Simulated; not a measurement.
All numbers below come from an electronic-structure code, DFT PBE, scalar-relativistic, plane waves, PAW. All cells share a 420 eV cutoff and Γ-centred k meshes spaced at most about 0.3 Å⁻¹ (2π included). Spin is collinear.

Temperature and zero-point effects are left out.

Question: Which of these relaxed structures of GdOF is the lowest in energy?
1.
(opposed moments near 6.8 μB)
```
CELL_PARAMETERS angstrom
1.94386 1.12229 6.49089
-1.94386 1.12229 6.49089
0.00000 -2.24457 6.49089
ATOMIC_POSITIONS crystal
Gd 0.75927 0.75927 0.75927
Gd 0.24073 0.24073 0.24073
O 0.87755 0.87755 0.87755
O 0.12245 0.12245 0.12245
F 0.62945 0.62945 0.62945
F 0.37055 0.37055 0.37055
```

2.
(parallel moments up to 6.8 μB)
```
CELL_PARAMETERS angstrom
3.49089 0.00000 0.00000
0.00000 3.49089 0.00000
0.00000 0.00000 6.18644
ATOMIC_POSITIONS crystal
Gd 0.50000 0.00000 0.26954
Gd 0.00000 0.50000 0.73046
O 0.50000 0.00000 0.63714
O 0.00000 0.50000 0.36286
F 0.00000 0.00000 0.00000
F 0.50000 0.50000 0.00000
```

Answer: 1. The other, cell 2, lies 140 meV/atom higher. Forms: cell 1 R-3m; cell 2 P4/nmm. Counting F or O atoms around Gd (for each partner element, those within 1.25 times its shortest distance or 1.15 times the sum of covalent radii, where it is the nearest in units of that sum or under 1.3): cell 1 has Gd 8; cell 2 has Gd 9. Origin: cell 1, reached from a Materials Project cell; cell 2, invented.

The 4f shell of Gd is treated without a Hubbard U, which places its levels poorly. The magnetic state reached may not be the lowest. Cells relaxed within their symmetry can be saddle points. Some types were kept out of the candidates beforehand, so the set may lack a known form.
